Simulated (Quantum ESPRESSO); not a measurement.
The system is YAs.

```xyz
2
Lattice="0.0000 2.9050 2.9050 2.9050 0.0000 2.9050 2.9050 2.9050 0.0000" Properties=species:S:1:pos:R:3 pbc="T T T"
Y     2.9050    2.9050    2.9050
As    0.0000    0.0000    0.0000
```

Base run:

```yaml
Program: Quantum ESPRESSO 7.5
Functional: PBEsol
Potentials_or_basis: PseudoDojo 0.4.1 SR PBEsol standard
Cutoff: 1143 eV
Density_cutoff: 4572 eV
k_mesh: 8 × 8 × 8
Occupations: fermi-dirac, width 0.05 eV
Spin: no spin polarisation
```

Its results: band gap on the k mesh none (metal or under the smearing width); pressure -2.5 GPa.

Question: The run is repeated on the same cell with these changes: functional from PBEsol to vdW-DF2; potentials or basis from PseudoDojo 0.4.1 SR PBEsol standard to PseudoDojo 0.4.1 SR PBE standard. What comes out?

Answer: Band gap on the k mesh none (metal or under the smearing width); pressure 5.2 GPa.

Caveats: the potentials were made for another functional, which shifts forces and pressure (some runs).

Wall time of the runs with 2 atoms in the input: PBEsol band structure, 1.8 min; vdW-DF2 band structure, 4.1 min. They ran on one thread of Intel Xeon Platinum 8259CL (Skylake/Cascade Lake). Each time covers all that its run computed. The hosts were shared with other jobs, which can slow a run.
